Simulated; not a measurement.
Mg-25 nuclear quadrupole resonance in MgH₈I₂O₁₀

Cell: a computed structure from the Materials Project (it need not be an observed phase).

```cif
data_MgH8I2O10
_symmetry_space_group_name_H-M 'P2_1/c'
_symmetry_Int_Tables_number 14
_cell_length_a 8.4354
_cell_length_b 6.7016
_cell_length_c 8.5382
_cell_angle_alpha 90.000
_cell_angle_beta 100.092
_cell_angle_gamma 90.000
loop_
_atom_site_label
_atom_site_type_symbol
_atom_site_symmetry_multiplicity
_atom_site_Wyckoff_symbol
_atom_site_fract_x
_atom_site_fract_y
_atom_site_fract_z
Mg Mg 2 b 0.5000 0.5000 0.5000
H3 H 4 e 0.7716 0.2269 0.0559
H7 H 4 e 0.7636 0.1179 0.2222
H9 H 4 e 0.6513 0.9988 0.7564
H13 H 4 e 0.4897 0.1181 0.6863
I I 4 e 0.1634 0.3226 0.9681
O23 O 4 e 0.6188 0.7225 0.9791
O25 O 4 e 0.7319 0.3935 0.6054
O29 O 4 e 0.5594 0.4277 0.2861
O33 O 4 e 0.1542 0.3861 0.7587
O37 O 4 e 0.8377 0.4257 0.9438
```

One atom of each set is listed.

All values are calculated (DFT, PBE, plane waves and PAW, scalar-relativistic, 420 eV cutoff, Γ-centred 3×4×3 k-points, Fermi–Dirac smearing 0.02 eV), not measured.

Mg-25: I = 5/2, Q = 199.4 mb (year-2017 value). Static lattice, zero field.

(1) The simulated lines lie at 1.22, 1.93 MHz. What are |C_Q|, η and |V_zz| at Mg?

Results:

(1) For I = 5/2 and η = 0 the lines are 3|C_Q|/20 and twice that; η pulls their ratio below 2. Here |C_Q| = 6.69 MHz, η = 0.46 and |V_zz| = 1.39 × 10²¹ V/m². The calculation gives V_zz negative; the lines don't show the sign. The site has 6 O at 2.04–2.13 Å.

The run took 67 s of wall time (68 s of CPU time) and 1.3 GiB at its peak, on 1 thread of Intel Xeon 6975P-C (Granite Rapids) (x86_64; 16 cores open to the job, memory cap 3.0 GiB, no GPU), a shared host with a load of 0.3 a core.
